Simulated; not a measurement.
## Varying the input for LiAu

The reference input for the program (plane-wave DFT with PAW):

```yaml
crystal:
  lattice:
    - [3.08394824, 0.0, 0.0]
    - [0.0, 3.08394824, 0.0]
    - [0.0, 0.0, 3.08394824]
  atoms:
    - { symbol: Li, position: [0.0, 0.0, 0.0] }
    - { symbol: Au, position: [0.5, 0.5, 0.5] }
basis:
  ecutwfc: 420
kpoints:
  mp_grid: { grid: [6, 6, 6] }
hamiltonian:
  xc: pbe
scf:
  occupations: { method: gaussian, width: 0.1 }
output:
  forces: true
  stress: true
  eigenvalues: true
```

Command:

```bash
dft run input.yaml --threads 1 --pin off --max-ram 1331MiB --backend cpu --events-out ev --progress --plain --runs-dir out
```

The run converges in 6 SCF iterations on 20 irreducible k-points: pressure 3.88 GPa, no gap.

The inputs are trials, many of them unsound on purpose. Their numbers show the effect of the settings and aren't properties of the material. Each trial's input is given as a difference from the reference's; energies are extrapolated to zero smearing where there is one, and pressure is positive in compression.

Trial 1:

```diff
 scf:
+  max_iter: 66
 output:
-  forces: true
+  forces: false
+accuracy: accurate
```

What does the program give?

The program refuses the input:

```text
Error: YAML parse error: error: line 22 column 1: unknown variant `accurate`, expected one of low, medium, high
```

Next try, with these keys changed back:

```diff
-accuracy: accurate
```

The run converges in 6 SCF iterations on 20 irreducible k-points: the reference's energy to 0.01 meV per atom, pressure 3.88 GPa, no gap.

Trial 2:

```diff
 hamiltonian:
-  xc: pbe
+  xc: pbesol
 scf:
+  max_iter: 300
 output:
+  optics: { e_range: [0, 10], sigma: 0.2 }
```

How does this run end?

The run converges in 7 SCF iterations on 20 irreducible k-points: pressure -0.10 GPa, no gap. It warns that optics were asked on partly filled bands.

Trial 3:

```diff
 kpoints:
-  mp_grid: { grid: [6, 6, 6] }
+  mp_grid: { grid: [4, 4, 4] }
 scf:
+  mixing: { beta: 0.033, q_tf: 0.59 }
+  convergence: { dr2_threshold: "1e-6 eV" }
+  max_iter: 70
```

How does this run end?

The run converges in 6 SCF iterations on 10 irreducible k-points: energy 109 meV per atom above the reference, pressure 5.83 GPa, no gap. It warns that the SCF threshold is loose for the forces; that the SCF threshold is loose for the stress.

Trial 4 (origin moved):

```diff
 crystal:
   atoms:
-    - { symbol: Li, position: [0.0, 0.0, 0.0] }
-    - { symbol: Au, position: [0.5, 0.5, 0.5] }
+    - { symbol: Li, position: [0.539, 0.143, 0.597] }
+    - { symbol: Au, position: [1.039, 0.643, 1.097] }
 kpoints:
-  mp_grid: { grid: [6, 6, 6] }
+  mp_grid: { grid: [5, 4, 7] }
 scf:
-  occupations: { method: gaussian, width: 0.1 }
+  occupations: { method: fixed }
+  max_iter: 90
```

What does the program give?

The run converges in 6 SCF iterations on 36 irreducible k-points: energy 154 meV per atom above the reference, pressure 5.61 GPa, no gap. It warns that bands overlap at the filling; that the bands looked metallic on the way; that the mesh lowers the symmetry.

Trial 5:

```diff
 scf:
-  occupations: { method: gaussian, width: 0.1 }
+  occupations: { method: fermi_dirac, width: 0.014 }
```

How does this run end?

The run converges in 6 SCF iterations on 20 irreducible k-points: energy 0.32 meV per atom above the reference, pressure 3.99 GPa, no gap.

Trial 6:

```diff
 scf:
-  occupations: { method: gaussian, width: 0.1 }
+  occupations: { method: fermi_dirac, width: 0.01 }
+relax:
+  adjacent_minimum: "off"
+  f_tol: 0.09
+  max_steps: 30
```

What happens?

The relaxation ends after 1 step and 6 SCF iterations, 0.00 meV per atom in free energy under its start, at 14.67 Å³/atom: energy 0.30 meV per atom above the reference, pressure 4.01 GPa, no gap. It warns that the SCF threshold is loose for the stress.

Wall-clock times with 2 atoms in the input, where recorded: PBE single point (5 runs), 1.5 to 2.9 s each; PBE relaxation, 2.3 s; PBEsol single point, 21 s. They ran on one thread (processor not recorded). The times give a sense of scale, and aren't a controlled comparison. The program was a development build.
